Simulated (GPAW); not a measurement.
TiSe2:

```
Se Ti
1.0
     3.53600    0.00000    0.00000
    -1.76800    3.06227    0.00000
     0.00000    0.00000    6.00400
Se Ti
2 1
Cartesian
  1.7680 1.0208 4.4718
  0.0000 2.0415 1.5322
  0.0000 0.0000 0.0000
```

Program: GPAW 26.7.0. Alike in all runs: task band structure; cell as given; k mesh 6 × 6 × 3; cutoff (eV) 600; smearing fermi-dirac 0.05 eV.

Problem. Order these runs on this cell by their pressure, lowest first.
A. level PBE+U; potentials or basis GPAW PAW data sets (gpaw-data 1.2.1), pw; spin off; U Ti d U = 6.2 eV; band points 80
B. level WC; potentials or basis PAW data sets generated in the run's folder for this functional, pw; spin SOC, no magnetisation; band points 100; spin axis theta (degrees) 90; spin axis phi (degrees) 0
C. level r2SCAN; potentials or basis GPAW PAW data sets (gpaw-data 1.2.1), pw; spin SOC, no magnetisation; band points 60; spin axis theta (degrees) 0; spin axis phi (degrees) 0

Solution. B (-2.1 GPa), C (0.8 GPa), A (6.2 GPa).

Caveats: this functional lacks dispersion, which binds the layers, so the pressure and a relaxed spacing across them are unreliable (some runs); spin-orbit coupling was added after a scalar SCF, so levels and gaps hold it while energy, forces, pressure and moments don't (some runs); the PAW data sets were made with another functional, which shifts forces and pressure a little (some runs).

Wall time of the runs with 3 atoms in the input: PBE+U band structure, 57 s; WC band structure, 68 s; r2SCAN band structure, 2.1 min. They ran on one thread of Arm Neoverse V2. The times give a sense of scale, and aren't a controlled comparison. The hosts were shared with other jobs.
